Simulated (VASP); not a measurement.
Rb3Sb:

```
CELL_PARAMETERS angstrom
6.26721 0.00000 0.00000
3.13360 5.42756 0.00000
3.13360 1.80919 5.11715
ATOMIC_POSITIONS crystal
Rb 0.00000 0.00000 0.00000
Rb 0.75000 0.75000 0.75000
Rb 0.25000 0.25000 0.25000
Sb 0.50000 0.50000 0.50000
```

The cell comes from a database or a generator and needn't be the stable form of this composition.

Base run:

| Item | Value |
| --- | --- |
| Program | VASP 6.6.1 |
| Functional | RPBE |
| Potentials or basis | VASP PAW PBE potentials, release 64 (Rb_sv, Sb) |
| Cutoff | 520 eV |
| k mesh | 3 × 3 × 3 |
| Occupations | gaussian, width 0.01 eV |
| Spin | no spin polarisation |

Its results: band gap on the k mesh 0.70 eV, indirect (least direct gap 0.82 eV); pressure 1.3 GPa.

The run is repeated on the same cell with these changes: functional from RPBE to PBEsol. What comes out?

Band gap on the k mesh 0.46 eV, indirect (least direct gap 0.58 eV); pressure -0.5 GPa.

PBEsol binds more tightly than RPBE, so the same cell stands under less pressure.

Caveats: the PAW data sets were made with another functional, which shifts forces and pressure a little; spin-orbit coupling is left out, which moves the levels of the heavy elements; an odd mesh through Γ misses points on the zone boundary, where band edges often lie.

Wall time of the runs with 4 atoms in the input: PBEsol single point, 29 s; RPBE single point, 30 s. They ran on one MPI rank of Intel Xeon Platinum 8375C (Ice Lake). Launch command: `mpirun -np 1 vasp_std > vasp.out`. Each time covers all that its run computed. The hosts were shared with other jobs.
